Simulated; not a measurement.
**HgF2 under changes of volume**

One of the cells (14.169 Å³/atom); the others are scaled copies at fixed shape and fractional positions:

```
Hg F
1.0
     0.00000    2.77000    2.77000
     2.77000    0.00000    2.77000
     2.77000    2.77000    0.00000
Hg F
1 2
Direct
  0.00000 0.00000 0.00000
  0.75000 0.75000 0.75000
  0.25000 0.25000 0.25000
```

```yaml
Program: an electronic-structure code
Functional: PBE
Potentials_or_basis: built-in PAW
Cutoff: "420 eV (not typed: the program's choice for these potentials)"
k_mesh: 8 × 8 × 8
Occupations: fermi-dirac, width 0.05 eV
Spin: no spin polarisation
```

```csv
volume (Å³/atom),energy over the lowest point (meV/atom),pressure (GPa)
13.319,62.80,13.6
13.603,41.47,10.6
13.886,25.13,7.9
14.169,?,?
14.453,5.41,3.4
14.736,1.15,1.5
15.019,0.00,-0.2
```

What does the run at 14.169 Å³/atom give?

Energy over the lowest point 13.25 meV/atom; pressure 5.5 GPa.

Worked out: A Birch-Murnaghan fit of order 3 (a polynomial in V^(-2/3)) to the other rows has its minimum at 14.98 Å³/atom with B0 = V·E''(V) = 86 GPa and B' = 4.9. It gives 13.31 meV/atom at 14.169 Å³/atom, against the run's 13.25, and -dE/dV = 5.5 GPa, against 5.5.

Energies are extrapolated to zero smearing.

Cost: 7 timed runs behind this (PBE single point; inputs of 3 atoms) took 1.4 to 2 s of wall time each (median 1.4 s), on 2 threads of Arm Neoverse N1. Launch command: `dft run input.yaml --threads 2 --pin off --max-ram 5632MiB --backend cpu --events-out ev --progress --plain --runs-dir out`. The hosts were shared with other jobs. The program was a development build.
